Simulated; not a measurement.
Runs of the program on SiTe2. It takes space group P-3m1 (No. 164, trigonal). Conventional cell: a = 3.800 Å, b = 3.800 Å, c = 7.079 Å, α = 90.00°, β = 90.00°, γ = 120.00°. Te (site symmetry 3m) has 3 Si at 2.72 Å as nearest neighbours. Si (site symmetry -3m) has 6 Te at 2.72 Å as nearest neighbours. The cell comes from a database or a generator and needn't be the stable form of this composition.

```tsv
task	level	potentials or basis	spin	cell	k mesh	cutoff (eV)	smearing	points for each segment of the path	other keys	mesh quality	gap on the mesh (eV)	pressure (GPa)	largest force (eV/Å)
electric field gradients	BLYP	JTH PAW LDA	off	volume scaled by 1.25	8 × 8 × 4	540	fermi-dirac 0.05 eV	-	-	not flagged	none	(a)	0.69
density of states	BLYP+D3(BJ)	NC	SOC, no magnetisation	as given	8 × 8 × 4	1088	fermi-dirac 0.05 eV	-	scf.mixing.algorithm = broyden; scf.mixing.beta = 0.7; …	not flagged	none	0.3	0.55
band structure	BLYP	built-in PAW	SOC, no magnetisation	as given	8 × 8 × 4	420	cold 0.05 eV	14	-	not flagged	none	(b)	(c)
density of states	RPBE+D3(BJ)	built-in PAW	off	as given	8 × 8 × 4	420	methfessel-paxton 0.15 eV	-	-	not flagged	none	-11.0	0.80
atomic charges	PBE0+D4	built-in PAW	off	as given	4 × 4 × 2	420	fermi-dirac 0.1 eV	-	-	coarse	none	-2.7	0.16
```

Question: Estimate the missing entries.

Answer: (a) -3.7; (b) 4.8; (c) 0.58.

Caveats: some runs use coarse meshes; the potentials were made for another functional, which shifts forces and pressure (some runs); this functional lacks dispersion, which binds the layers, so the pressure and a relaxed spacing across them are unreliable (some runs); the PAW data sets were made with another functional, which shifts forces and pressure a little (some runs); the thresholds are loose for stress (some runs).

A k mesh can miss the band edges, and rows without SOC leave out spin-orbit coupling on Te.

A gap of «none» marks a metal or a gap under the smearing width.

The runs don't all hold the same shells in valence.

Runs at the PBE level aren't shown here.

Cost: 5 timed runs behind this (inputs of 3 atoms) needed 3.8 s to 7.4 min of wall time each (median 51 s), on 2 threads of Arm Neoverse V1. Of these: BLYP band structure with spin-orbit coupling, 52 s. The hosts were shared with other jobs. The program was a development build.
